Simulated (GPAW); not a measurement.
A run of GPAW 26.7.0 is set up as follows.

Contents of run.py:

```python
from ase import Atoms
from ase.filters import FrechetCellFilter
from ase.io import write
from ase.optimize import BFGS
from gpaw import GPAW, PW

atoms = Atoms(['Au', 'Au', 'Sn', 'Sn'],
              cell=[[4.314, 0.0, 0.0],
                    [-2.157, 3.7360335919, 0.0],
                    [0.0, 0.0, 5.512]],
              scaled_positions=[[0.0, 0.0, 0.5],
                                [0.0, 0.0, 0.0],
                                [0.6666666667, 0.3333333333, 0.75],
                                [0.3333333333, 0.6666666667, 0.25]],
              pbc=True)

calc = GPAW(mode=PW(600),
            xc='MGGA_X_TASK+LDA_C_PW',
            kpts={'size': (5, 5, 3), 'gamma': True},
            occupations={'name': 'fermi-dirac', 'width': 0.05},
            nbands=43,
            convergence={'density': 1e-06, 'energy': 1e-06, 'eigenstates': 1e-10},
            maxiter=150,
            txt='gpaw.txt')
atoms.calc = calc
opt = BFGS(FrechetCellFilter(atoms), trajectory='relax.traj', logfile='-')
done = opt.run(fmax=0.05, steps=60)
calc.write('gs.gpw')
write('result.traj', atoms)
print('Converged:', done)
print('Cell:', atoms.cell.cellpar().round(4))
print('Volume:', round(atoms.get_volume(), 4))
print(atoms.get_scaled_positions().round(5))
```

Potentials or basis: GPAW PAW data sets (gpaw-data 1.2.1), pw.

Run with:

```bash
$ OMP_NUM_THREADS=1 python run.py
```

(1) Estimate the space group after relaxing (to 0.05 Å).

(2) Predict the band gap on the k mesh.

## Answers

(1) P6_3/mmc (No. 194).

(2) none (metal or under the smearing width).

Caveat: the k mesh is coarse (spacing up to 0.38 Å⁻¹), so the values aren't converged; the real-space grid changes only in steps as the cell moves.

The TASK cell relaxation behind this (4 atoms in its input) took 7.6 min of wall time on one thread of Arm Neoverse V2. The host was shared, so the time is rough.
